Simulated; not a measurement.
A 4-atom cell of Cs₂O₂ (Immm) from a materials database, relaxed with r2SCAN. The symmetry is Immm (No. 71, orthorhombic); conventional cell a = 4.316 Å, b = 6.456 Å, c = 7.548 Å, 26.29 Å³ an atom. Around Cs lie 6 O at 2.94–3.13 Å; around O lie 1 O at 1.50 Å and 6 Cs at 2.94–3.13 Å.

The axes x, y and z are those of this cell:
```xyz
4
Lattice="-2.1580 3.2279 3.7742 2.1580 -3.2279 3.7742 2.1580 3.2279 -3.7742" Properties=species:S:1:pos:R:3 pbc="T T T"
Cs    0.0000    0.0000    1.9184
Cs    0.0000    0.0000    5.6299
O     0.0000    3.9762    0.0000
O     0.0000    2.4795    0.0000
```

Unstrained: The PBE gap is indirect, 1.753 eV (Γ to Γ–Y₀ (0.20 of the way from Γ)), below the direct gap of 1.820 eV at Γ–Y₀ (0.20 of the way from Γ). r2SCAN gives an indirect gap of 2.134 eV, from Γ to Γ–Y₀ (0.23 of the way from Γ); the least direct gap is 2.205 eV at Γ–Y₀ (0.20 of the way from Γ). Meshes: PBE 8×8×8, r2SCAN 8×8×8. Strains are changes of length per length. After each strain the atoms were relaxed again with r2SCAN within the symmetry that the strain leaves, so tilts or polar shifts that break it weren't tested; points keep the names that they have in the unstrained zone. Calculated for a static, non-magnetic cell.

(1) Estimate what uniaxial -4.04 % along z, other directions held does to the gap.

## Answers

(1) r2SCAN: the gap goes from 2.134 to 2.187 eV (+0.053 eV); the edges go from Γ → Γ–Y₀ (0.23) to Γ → Γ–Y₀ (0.22). The r2SCAN energy rises by 8.4 meV an atom.

The runs are scalar-relativistic, without spin-orbit coupling.

Where an edge lies off the special points, it is a point of the mesh or the k point where a search put PBE's edge or least direct gap, reused for the other functionals, whose own edges may lie a little apart.

Wall time of the runs with 4 atoms in the input: PBE band structure, 7.9 s on 2 threads; r2SCAN single point (2 runs), 15 to 16 s each on 2 to 4 threads; PBE relaxation, 16 s on 2 threads; r2SCAN relaxation, 30 s on 2 threads. They ran on Arm Neoverse N1 or Arm Neoverse V2. Launch command of the longest: `dft run input.yaml --threads 2 --pin off --max-ram 2211MiB --backend cpu --events-out ev --progress --plain --runs-dir out`. Each time covers all that its run computed. The hosts were shared with other jobs. The program was a development build.
